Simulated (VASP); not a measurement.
## NbB2 under changes of volume

One of the cells (8.940 Å³/atom); the others are scaled copies at fixed shape and fractional positions:

```xyz
3
Lattice="3.0608 0.0000 0.0000 -1.5304 2.6507 0.0000 0.0000 0.0000 3.3057" Properties=species:S:1:pos:R:3 pbc="T T T"
Nb    0.0000    0.0000    0.0000
B     1.5304    0.8836    1.6528
B     0.0000    1.7671    1.6528
```

| Property | Result |
| --- | --- |
| Program | VASP 6.6.1 |
| Functional | LDA |
| Potentials or basis | VASP PAW LDA potentials, release 64 (Nb_sv, B) |
| Cutoff | 520 eV |
| k mesh | 8 × 8 × 8 |
| Occupations | fermi-dirac, width 0.05 eV |
| Spin | no spin polarisation |

| volume (Å³/atom) | energy over the lowest point (meV/atom) | pressure (GPa) |
| --- | --- | --- |
| 8.582 | 15.43 | 14.0 |
| 8.761 | ? | ? |
| 8.940 | 0.00 | 0.1 |
| 9.119 | 3.20 | -5.9 |
| 9.297 | 12.77 | -11.3 |

What does the run at 8.761 Å³/atom give?

Energy over the lowest point 3.83 meV/atom; pressure 6.7 GPa.

Worked out: A Birch-Murnaghan fit of order 2 (a polynomial in V^(-2/3)) to the other rows has its minimum at 8.94 Å³/atom with B0 = V·E''(V) = 314 GPa at fixed shape and positions, which overstates the stiffness. It gives 3.81 meV/atom at 8.761 Å³/atom, against the run's 3.83, and -dE/dV = 6.8 GPa, against 6.7.

Energies are extrapolated to zero smearing.

Time and hardware: 5 timed runs behind this (LDA equation of state; inputs of 3 atoms) needed 52 to 81 s of wall time each (median 74 s), on one MPI rank of Intel Xeon Platinum 8375C (Ice Lake). Launch command: `mpirun -np 1 vasp_std > vasp.out`. The hosts were shared, so the times are rough.
